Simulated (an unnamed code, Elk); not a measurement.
**Code against code: Os (P6_3/mmc)**

```
CELL_PARAMETERS angstrom
2.73410 0.00000 0.00000
-1.36705 2.36780 0.00000
0.00000 0.00000 4.31970
ATOMIC_POSITIONS crystal
Os 0.33333 0.66667 0.25000
Os 0.66667 0.33333 0.75000
```

Cell and positions are as listed in the database, not relaxed. Both programs use PBEsol, scalar-relativistic bands, a 12×12×6 mesh for the density and a 20×20×12 mesh for the levels. Elk 11.2.3 with local patches: APW+lo, RKmax 7.5, extra and conduction local orbitals on the fine mesh. The unnamed code: LAPW with a basis error target of 1 meV/atom.

Task: How do the interband spectra along x compare, as means of ε₂ over windows of 3 eV (independent particles; Gaussian lines of σ = 0.15 eV in the unnamed code, Lorentzian lines of half width 0.11 eV in Elk)?

Result: 

```csv
window (eV),Elk,unnamed code,unnamed code/Elk
3 to 6,23.16,23.74,1.03
6 to 9,4.82,4.58,0.95
9 to 12,3.86,3.85,1.00
12 to 15,2.58,2.52,0.98
15 to 18,3.74,3.81,1.02
18 to 21,3.28,3.33,1.01
21 to 24,1.47,1.45,0.99
24 to 27,0.91,0.90,0.99
```

Lorentzian tails move some weight between windows, most of all next to a gap or a strong peak.

Task: And the Drude plasma energy along x?

Result: Elk's sum at the mesh points (smearing 0.11 eV) gives 7.87 eV, the unnamed code's at the mesh points (smearing 0.027 eV) 6.61 eV, and a sum over the unnamed code's slopes with each state quadratic over its cell 8.12 eV. Sums at mesh points hang on mesh and smearing, so their spread is mostly sampling and not basis.

Limits of these numbers: no spin-orbit coupling on heavy atoms; these sums move with the mesh, by several per cent and more for small sheets.

Wall-clock times with 2 atoms in the input: PBEsol band structure in the unnamed code, 3.6 min on one thread of Intel Xeon 6975P-C (Granite Rapids). The times give a sense of scale. The hosts were shared, and the unnamed code was a development build.
